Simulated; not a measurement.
## NaTaO3: which input changes reach the field gradients?

Cell: a Materials Project structure (computed, not necessarily an observed phase), atoms as given.

```cif
data_structure
_symmetry_space_group_name_H-M 'P 1'
_symmetry_Int_Tables_number 1
_cell_length_a 5.4919
_cell_length_b 5.4919
_cell_length_c 7.8203
_cell_angle_alpha 90.000
_cell_angle_beta 90.000
_cell_angle_gamma 90.606
_cell_volume 235.85
loop_
_atom_site_label
_atom_site_type_symbol
_atom_site_fract_x
_atom_site_fract_y
_atom_site_fract_z
_atom_site_occupancy
Na1 Na 0.98815 0.01185 0.25000 1
Na2 Na 0.01185 0.98815 0.75000 1
Na3 Na 0.49756 0.50244 0.25000 1
Na4 Na 0.50244 0.49756 0.75000 1
Ta5 Ta 0.50000 0.00000 0.50000 1
Ta6 Ta 0.50000 0.00000 0.00000 1
Ta7 Ta 0.00000 0.50000 0.50000 1
Ta8 Ta 0.00000 0.50000 0.00000 1
O9 O 0.96486 0.45192 0.25000 1
O10 O 0.03514 0.54808 0.75000 1
O11 O 0.45192 0.96486 0.75000 1
O12 O 0.54808 0.03514 0.25000 1
O13 O 0.20844 0.79156 0.04037 1
O14 O 0.79156 0.20844 0.54037 1
O15 O 0.79156 0.20844 0.95963 1
O16 O 0.20844 0.79156 0.45963 1
O17 O 0.29348 0.29348 0.50000 1
O18 O 0.70652 0.70652 0.00000 1
O19 O 0.70652 0.70652 0.50000 1
O20 O 0.29348 0.29348 0.00000 1
```

Sites (sets of like atoms) are named by element and the number of their first atom in this list.

Reference run. The numbers come from a DFT calculation (PBE, plane waves and PAW, scalar-relativistic, 420 eV cutoff, Γ-centred 4×4×3 k-points, Fermi–Dirac smearing 0.02 eV).

It gives V_zz (10²¹ V/m²) O9 1.54 (η 0.17), Na1 -0.99 (η 0.78), Ta 0.83 (η 0.70), among others. Each of these runs changes the input as listed (caps on SCF iterations aside):

A. scf.occupations.width: 0.02 → 0.3
B. scf.occupations: {method: fermi_dirac, width: 0.02} → not typed

Question: Which of these changes matter for the gradients?

Answer: 

| run | O9 V_zz (η) | Na1 V_zz (η) | Ta V_zz (η) | largest change of a gradient tensor, all atoms | note |
| --- | --- | --- | --- | --- | --- |
| A | 1.52 (0.18) | -0.99 (0.78) | 0.84 (0.69) | 0.03 | converged |
| B | – | – | – | – | refused: `scf.occupations.method` is required: fixed only where the cell keeps a band gap throughout the run |

Run A moves a gradient tensor by up to 0.03, on Ta (V_zz from 0.83 to 0.84). Run B holds no occupation method.

On the reference run: At this cell the principal stresses reach 5 GPa in size with PBE, which can matter for small gradients. Without spin–orbit coupling the gradients at and beside Ta can be off by some per cent, at some sites by more. With these PAW files V_zz is typically within 2 to 3 % of all-electron values, but misses above 10 % occur on Ta.
